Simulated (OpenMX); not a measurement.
The system is YAs.

```
CELL_PARAMETERS angstrom
0.00000 2.90500 2.90500
2.90500 0.00000 2.90500
2.90500 2.90500 0.00000
ATOMIC_POSITIONS crystal
Y 0.50000 0.50000 0.50000
As 0.00000 0.00000 0.00000
```

```yaml
Program: OpenMX 3.8.5
Task: single point
Functional: PBE
Potentials_or_basis: OpenMX 2013 PBE set, Y8.0-s3p2d2, As7.0-s3p2d2, grid cutoff 500 Ry
k_mesh: 9 × 9 × 9
Occupations: fermi-dirac, width 0.05 eV
Spin: no spin polarisation
```

On this cell: pressure 1.1 GPa; largest force zero by symmetry; band gap on the k mesh none (metal or under the smearing width).

The same run follows on a disturbed copy (atoms moved at random, drawn with an rms of 0.05 Å):

```xyz
2
Lattice="0.0000 2.9050 2.9050 2.9050 0.0000 2.9050 2.9050 2.9050 0.0000" Properties=species:S:1:pos:R:3 pbc="T T T"
Y     2.9197    2.9302    2.9220
As    0.0013    0.0209    0.0325
```

**Question.** What changes?

**Answer.** The energy (extrapolated to zero smearing) moves by +0.8 meV/atom; pressure 1.1 GPa; largest force 0.114 eV/Å; band gap on the k mesh none (metal or under the smearing width).

Forces in eV/Å, atoms in the order of the input:
```
Y   -0.072 -0.024  0.085
As   0.065  0.041 -0.072
```

The forces don't sum to zero, so they hold noise of the program's grid.

Caveats: the basis of atomic orbitals isn't converged, which shifts pressures, moduli and gaps.

Of two timed runs behind this (PBE single point; inputs of 2 atoms), the shorter took 1.8 min of wall time and the longer 1.9 min, on one thread of Arm Neoverse V1. Launch command: `openmx YAs.dat -nt 1 > YAs.std`. The hosts were shared with other jobs, which can slow a run.
